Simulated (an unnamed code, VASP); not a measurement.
# Two plane-wave programs on ZrSi

File INCAR:

```
PREC = Accurate
ENCUT = 520
EDIFF = 1E-7
ISMEAR = 0
SIGMA = 0.1
LREAL = False
LASPH = True
NELM = 100
ALGO = Fast
ISIF = 2
LWAVE = False
LCHARG = False
GGA = PE
NBANDS = 24
```

KPOINTS

```
Automatic mesh
0
Gamma
  12 12 12
```

POSCAR

```
ZrSi
1.0
   -2.5224760308      2.5224760308      2.8134380008
    2.5224760308     -2.5224760308      2.8134380008
    2.5224760308      2.5224760308     -2.8134380008
Zr Si
2 2
Direct
    0.7500000000      0.2500000000      0.5000000000
    0.0000000000      0.0000000000      0.0000000000
    0.2500000000      0.7500000000      0.5000000000
    0.5000000000      0.5000000000      0.0000000000
```

Input for the unnamed code:

```yaml
crystal:
  lattice:
    - [-2.5224760308, 2.5224760308, 2.8134380008]
    - [2.5224760308, -2.5224760308, 2.8134380008]
    - [2.5224760308, 2.5224760308, -2.8134380008]
  atoms:
    - { symbol: Zr, position: [0.75, 0.25, 0.5] }
    - { symbol: Zr, position: [0.0, 0.0, 0.0] }
    - { symbol: Si, position: [0.25, 0.75, 0.5] }
    - { symbol: Si, position: [0.5, 0.5, 0.0] }
basis:
  ecutwfc: 420
kpoints:
  mp_grid: { grid: [12, 12, 12] }
hamiltonian:
  xc: pbe
scf:
  occupations: { method: gaussian, width: 0.1 }
output:
  forces: true
  stress: true
  eigenvalues: true
```

Alike in both runs: task single point; functional PBE; k mesh 12 × 12 × 12; occupations gaussian, width 0.1 eV; no spin polarisation.

|  | VASP | unnamed code |
| --- | --- | --- |
| version | VASP 6.6.1 | unnamed code |
| potentials or method | VASP PAW PBE potentials, release 64 (Zr_sv, Si) | scalar-relativistic, plane waves, PAW |
| plane-wave cutoff (eV) | 520 | 420 |
| valence electrons in the cell | 32 | 32 |

```csv
,VASP,unnamed code,unnamed code less VASP
gap on the k mesh at the Fermi level (eV),none,none,-
pressure (GPa),3.9,3.9,-0.03
largest component of the traceless stress (GPa),0.88,0.88,-0.001
```

A gap of «none» marks a metal or a gap that the smearing closes.
